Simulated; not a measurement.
EuCo2P2:

```
Eu Co P
1.0
    -1.89076    1.89076    5.43496
     1.89076   -1.89076    5.43496
     1.89076    1.89076   -5.43496
Eu Co P
1 2 2
Direct
  0.00000 0.00000 0.00000
  0.25000 0.75000 0.50000
  0.75000 0.25000 0.50000
  0.35210 0.35210 0.00000
  0.64790 0.64790 0.00000
```

The cell is a database's computed one.

```yaml
Program: an electronic-structure code
Task: relaxation of cell and atoms
Functional: RPBE
Potentials_or_basis: built-in PAW
Cutoff: "420 eV (not typed: the program's choice for these potentials)"
k_mesh: 10 × 10 × 10
Occupations: fermi-dirac, width 0.05 eV
Spin: collinear spin, ferromagnetic start
Starting_moments: "[7.0, 2.0, 2.0, 0.0, 0.0] μB"
```

At the start: volume 15.54 Å³/atom.

**Question.** Where does the relaxation end?

**Answer.** It ends after 8 steps and the volume is 16.04 Å³/atom (+3.2 %); space group I4/mmm (No. 139, to 0.05 Å); moment 7.72 μB per cell.

The path:
| step | energy change (eV) | largest force (eV/Å) | volume (Å³) |
| --- | --- | --- | --- |
| 1 | 0.0000 | 0.7422 | 77.72 |
| 2 | -0.0446 | 0.3745 | 79.54 |
| 3 | -0.0560 | 0.0422 | 79.92 |
| 4 | -0.0562 | 0.0003 | 80.23 |
| 5 | -0.0562 | 0.0007 | 80.18 |
| 6 | -0.0577 | 0.0012 | 80.18 |
| 7 | -0.0577 | 0.0009 | 80.21 |
| 8 | -0.0577 | 0.0009 | 80.21 |

Final structure:
```yaml
crystal:
  lattice:
    - [-1.89302, 1.89302, 5.59593]
    - [1.89302, -1.89302, 5.59593]
    - [1.89302, 1.89302, -5.59593]
  atoms:
    - { symbol: Eu, position: [0.00000, 0.00000, 0.00000] }
    - { symbol: Co, position: [0.25000, 0.75000, 0.50000] }
    - { symbol: Co, position: [0.75000, 0.25000, 0.50000] }
    - { symbol: P, position: [0.35459, 0.35459, 0.00000] }
    - { symbol: P, position: [0.64541, 0.64541, 0.00000] }
```

Caveat: the plane-wave basis is chosen anew once the cell has moved, so the energies of steps on either side of that aren't comparable; without U or exact exchange the f levels are misplaced, which can close gaps and shift moments and volumes; the PAW data sets come from PBE, with cores solved anew for the run's functional, which leaves a small shift of forces and pressure.

Timing: the RPBE cell relaxation behind this (5 atoms in its input) took 2.1 min of wall time on 2 threads of Intel Xeon Platinum 8488C (Sapphire Rapids), with a peak memory of 1 GiB. Command: `dft run input.yaml --threads 2 --pin off --max-ram 5632MiB --backend cpu --events-out ev --progress --plain --runs-dir out`. The host was shared with other jobs. The program was a development build.
